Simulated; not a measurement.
## Bands of F

```xyz
4
Lattice="2.5563 -1.5840 0.0000 2.5563 1.5840 0.0000 -0.5621 0.0000 6.5977" Properties=species:S:1:pos:R:3 pbc="T T T"
F     3.5269    0.5061    3.9451
F     0.7426    0.5061    5.9514
F     1.0236   -0.5061    2.6526
F     3.8080   -0.5061    0.6463
```

Atom numbers follow the list: F1, F2, F3, F4.

The cell is the one relaxed in the Materials Project (mp-561203), not relaxed further here; entries there can be hypothetical.

Method: DFT, r2SCAN, all-electron LAPW, scalar-relativistic.

The runs use a Γ-centred 10×10×4 k mesh, Fermi–Dirac smearing of 0.03 eV, basis error target 1 meV/atom, no spin polarisation.

Points in fractions of the reciprocal vectors of this cell: Γ (0, 0, 0), C (-0.347, 0.347, 0), C2 (-0.653, -0.347, 0), Y2 (-0.5, -0.5, 0), M2 (-0.5, -0.5, 0.5), D (-0.66, -0.34, 0.5), D2 (-0.34, 0.34, 0.5), A (0, 0, 0.5). The path joins them by straight lines in the order Γ–C–C2–Y2–Γ–M2–D–D2–A; legs that retrace an earlier one aren't tabulated. Energies are in eV from the top of the valence band.

(1) Metal or insulator at this level of theory?

(2) Tabulate bands 16 to 20, counted from the lowest band of the run, along the path.

Answers

(1) An insulator or semiconductor: gap 3.57 eV, direct at Γ.

(2) 
```csv
k (1/Å),point,band 16,band 17,band 18,band 19,band 20
0.00,Γ,-0.16,-0.06,0.00,3.57,4.76
0.34,,-0.19,-0.08,-0.07,3.67,4.71
0.69,,-0.33,-0.25,-0.12,3.93,4.56
1.03,,-0.46,-0.33,-0.16,4.24,4.35
1.38,C,-0.53,-0.29,-0.18,4.11,4.48
1.74,,-0.54,-0.24,-0.15,4.22,4.38
2.10,,-0.55,-0.16,-0.12,4.29,4.31
2.46,,-0.54,-0.24,-0.15,4.22,4.38
2.83,C2,-0.53,-0.29,-0.18,4.11,4.48
2.98,,-0.56,-0.29,-0.17,4.02,4.56
3.13,,-0.59,-0.29,-0.17,3.95,4.62
3.28,,-0.62,-0.30,-0.16,3.91,4.65
3.44,Y2,-0.63,-0.30,-0.17,3.90,4.67
3.74,,-0.60,-0.26,-0.16,3.86,4.68
4.05,,-0.51,-0.19,-0.13,3.76,4.71
4.36,,-0.20,-0.17,-0.04,3.63,4.75
4.67,Γ,-0.16,-0.06,0.00,3.57,4.76
4.99,,-0.19,-0.18,-0.06,3.67,4.71
5.31,,-0.38,-0.27,-0.21,3.88,4.59
5.63,,-0.45,-0.44,-0.35,4.10,4.44
5.95,M2,-0.60,-0.43,-0.43,4.28,4.28
6.11,,-0.60,-0.42,-0.42,4.28,4.28
6.27,,-0.57,-0.39,-0.39,4.28,4.28
6.43,,-0.53,-0.35,-0.35,4.28,4.28
6.59,D,-0.47,-0.31,-0.31,4.27,4.27
6.94,,-0.45,-0.22,-0.14,4.24,4.28
7.30,,-0.48,-0.15,-0.04,4.22,4.28
7.66,,-0.45,-0.22,-0.14,4.24,4.28
8.01,D2,-0.47,-0.31,-0.31,4.27,4.27
8.35,,-0.34,-0.25,-0.25,4.25,4.25
8.69,,-0.27,-0.17,-0.17,4.22,4.22
9.03,,-0.31,-0.07,-0.07,4.18,4.18
9.36,A,-0.35,-0.03,-0.03,4.15,4.15
```

The run behind this (4 atoms in its input) took 1.9 min (wall time) on one thread (processor not recorded). The command was `dft run input.yaml --threads 1 --pin off --max-ram 3072MiB --backend cpu --events-out ev --progress --plain --runs-dir out`. The program was a development build.
